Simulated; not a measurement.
**What is wrong with this input? (Ta₂Si)**

The input below was meant for crystalline Ta₂Si, with PBE, plane waves and PAW.

```yaml
crystal:
  lattice:
    - [-3.0877629443, 3.0877629443, 2.5236412193]
    - [3.0877629443, -3.0877629443, 2.5236412193]
    - [3.0877629443, 3.0877629443, -2.5236412193]
  atoms:
    - { symbol: Ta, position: [0.66359321, 0.83640679, 0.5] }
    - { symbol: Ta, position: [0.83640679, 0.33640679, 0.17281358], spin: 2.0 }
    - { symbol: Ta, position: [0.33640679, 0.16359321, 0.5] }
    - { symbol: Ta, position: [0.16359321, 0.66359321, 0.82718642] }
    - { symbol: Si, position: [0.25, 0.25, 0.0] }
    - { symbol: Si, position: [0.75, 0.75, 0.0] }
basis:
  ecutwfc: 420
kpoints:
  mp_grid: { grid: [10, 10, 10] }
hamiltonian:
  xc: pbe
scf:
  occupations: { method: gaussian, width: 0.1 }
output:
  forces: true
  stress: true
  eigenvalues: true
  populations: true
magnetization:
  spin_polarized: false
```

Command:

```bash
dft run input.yaml --threads 1 --pin off --max-ram 2560MiB --backend cpu --events-out ev --progress --plain --runs-dir out
```

The program printed:

```text
Error: inconsistent input (magnetization.spin_polarized): false but per-atom `spin:`, `per_species`, `initial_magnetization`, `magnetic_field`, or `spin_locking` is set
```

Task: What is the cause?
A. A relaxation cut at too few steps
B. An SCF threshold too tight for the iterations allowed
C. Cartesian positions typed as fractional ones
D. Starting moments without spin polarisation
E. A Hubbard U on a species that isn't in the cell

Result: D. Moments need two spin channels. The cure is the moments removed, as this run is meant to be without spin (a magnetic crystal would need spin polarisation switched on instead).

The change to the input:

```diff
 crystal:
   atoms:
-    - { symbol: Ta, position: [0.83640679, 0.33640679, 0.17281358], spin: 2.0 }
+    - { symbol: Ta, position: [0.83640679, 0.33640679, 0.17281358] }
-magnetization:
-  spin_polarized: false
```

The mended run converges, with a pressure of 2.79 GPa, a largest force of 0.073 eV/Å, no gap.

Time of the mended run: 19 s on 1 thread of Intel(R) Xeon(R) Processor @ 2.70GHz (shared host), peak memory 0.54 GiB.